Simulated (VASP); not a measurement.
# SiTe2 (P-3m1) in VASP: reference runs, part 2 of 2

VASP 6.6.1. The steps go on from the part before.

### Step 3. Single point, PBEsol (atoms moved at random, drawn with an rms of 0.05 Å)

The input, INCAR:

```
ALGO = Normal ; EDIFF = 1E-7
ENCUT = 520 ; GGA = PS
ISIF = 2 ; ISMEAR = -1
LASPH = True ; LCHARG = True
LELF = True ; LREAL = False
LVHAR = True ; LWAVE = False
NBANDS = 15 ; NELM = 100
PREC = Accurate ; SIGMA = 0.05
```

The input, KPOINTS:

```
k-points
0
Gamma
  8 8 4
```

The input, POSCAR:

```
SiTe2
1.0
    3.8004703723      0.0000000000      0.0000000000
   -1.9002351861      3.2913038887      0.0000000000
    0.0000000000      0.0000000000      7.0790864000
Te Si
2 1
Direct
    0.6856690000      0.3446050000      0.2295410000
    0.3173730000      0.6601390000      0.7723520000
    0.0031700000      0.0046700000     -0.0004470000
```

Potentials or basis: VASP PAW PBE potentials, release 64 (Te, Si).

The run is started by

```bash
> cat potpaw_PBE.64/Te/POTCAR potpaw_PBE.64/Si/POTCAR > POTCAR
> mpirun -np 1 vasp_std > vasp.out
```

OUTCAR:

```text
EDIFF = 1E-7
   ENCUT = 520
   GGA = PS
   ISIF = 2
   ISMEAR = -1
   LASPH = True
   LREAL = False
   NELM = 100
   PREC = Accurate

 ion  position               nearest neighbor table
   1  0.686  0.345  0.230-   3 2.71   3 2.72   3 2.77
   2  0.317  0.660  0.772-   3 2.69   3 2.70   3 2.77
   3  0.003  0.005  1.000-   2 2.69   2 2.70   1 2.71   1 2.72   2 2.77   1 2.77

  LATTYP: Found a hexagonal cell.
 ALAT       =     3.8004703723
[... 626 lines left out ...]

  FORCE on cell =-STRESS in cart. coord.  units (eV):
  Direction    XX          YY          ZZ          XY          YZ          ZX
  --------------------------------------------------------------------------------------
  -------------------------------------------------------------------------------------
  Total       -1.3803410     -1.1266705     -0.4064423     -0.2154081     -0.2896144     -0.4831970
  in kB      -24.9755132    -20.3856688     -7.3540562     -3.8975351     -5.2402044     -8.7428353
  external PRESSURE =     -17.5717461 kB  Pullay stress =       0.0000000 kB

 VOLUME and BASIS-vectors are now :
 -----------------------------------------------------------------------------
  energy-cutoff  :      520.00
  volume of cell :       88.55
      direct lattice vectors                 reciprocal lattice vectors
     3.800470372  0.000000000  0.000000000     0.263125325  0.151915477  0.000000000
    -1.900235186  3.291303889  0.000000000     0.000000000  0.303830954  0.000000000
     0.000000000  0.000000000  7.079086400     0.000000000  0.000000000  0.141261166

 POSITION                                       TOTAL-FORCE (eV/Angst)
 -----------------------------------------------------------------------------------
      1.95103      1.13420      1.62494        -0.153603     -0.077419     -0.061166
     -0.04825      2.17272      5.46755         0.165840      0.114001     -0.027639
      0.00317      0.01537      7.07592        -0.012237     -0.036582      0.088805
 -----------------------------------------------------------------------------------
    total drift:                               -0.000006     -0.000010     -0.000005

  FREE ENERGIE OF THE ION-ELECTRON SYSTEM (eV)
  ---------------------------------------------------
  free  energy   TOTEN  =       -12.7268529164 eV

  energy  without entropy=      -12.7155573202  energy(sigma->0) =      -12.72120512
```

stdout:

```text
POSCAR found type information on POSCAR TeSi
 POSCAR found :  2 types and       3 ions
 scaLAPACK will be used
 -----------------------------------------------------------------------------
|                                                                             |
|                                                                             |
|     You enforced a specific xc type in the INCAR file but a different       |
|     I HOPE YOU KNOW WHAT YOU ARE DOING!                                     |
|                                                                             |
 -----------------------------------------------------------------------------

 LDA part: xc-table for (Slater+PW92), standard interpolation
 POSCAR, INCAR and KPOINTS ok, starting setup
 FFT: planning ... GRIDC
 FFT: planning ... GRID_SOFT
 FFT: planning ... GRID
 WAVECAR not read
 entering main loop
```

Hardware: 1 thread of Intel Xeon Platinum 8488C (Sapphire Rapids), shared host.

What came out:

* Free energy: -12.7269 eV
* Pressure: -1.8 GPa
* Largest force: 0.203 eV/Å
* Band gap on the k mesh: none (metal or under the smearing width)

Forces on the atoms (eV/Å):
```
Te  -0.154 -0.077 -0.061
Te   0.166  0.114 -0.028
Si  -0.012 -0.037  0.089
```

Stress tensor (GPa, compression positive):
```
-2.50 -0.39 -0.87
-0.39 -2.04 -0.52
-0.87 -0.52 -0.74
```

Levels at points of the mesh, in eV from the Fermi level:
```
           k point  band 4  band 5  band 6  band 7  band 8  band 9  band 10  band 11  band 12  band 13
(0.00, 0.00, 0.00)   -1.02   -0.81   -0.40   -0.08   -0.06    0.86     2.88     3.26     3.47     4.79
(0.50, 0.00, 0.00)   -5.31   -3.13   -2.86   -1.99   -0.51   -0.19     2.73     4.02     4.18     5.01
(0.00, 0.50, 0.00)   -5.28   -3.33   -2.77   -1.72   -0.51   -0.13     2.77     3.77     4.18     5.28
(0.50, 0.50, 0.00)   -5.28   -3.33   -2.77   -1.73   -0.51   -0.12     2.77     3.78     4.18     5.27
(0.00, 0.00, 0.50)   -2.62   -0.82   -0.43   -0.02   -0.01    1.68     2.74     3.08     3.34     6.41
(0.50, 0.00, 0.50)   -5.50   -2.81   -2.57   -1.31   -0.78   -0.68     2.54     3.53     3.73     4.66
(0.00, 0.50, 0.50)   -5.46   -2.82   -2.63   -1.25   -0.78   -0.54     2.62     3.47     3.84     4.75
(0.50, 0.50, 0.50)   -5.46   -2.82   -2.63   -1.25   -0.79   -0.54     2.62     3.47     3.84     4.75
```

Caveat: the PAW data sets were made with another functional, which shifts forces and pressure a little. The run has no spin-orbit coupling, so splittings on Te are missing.
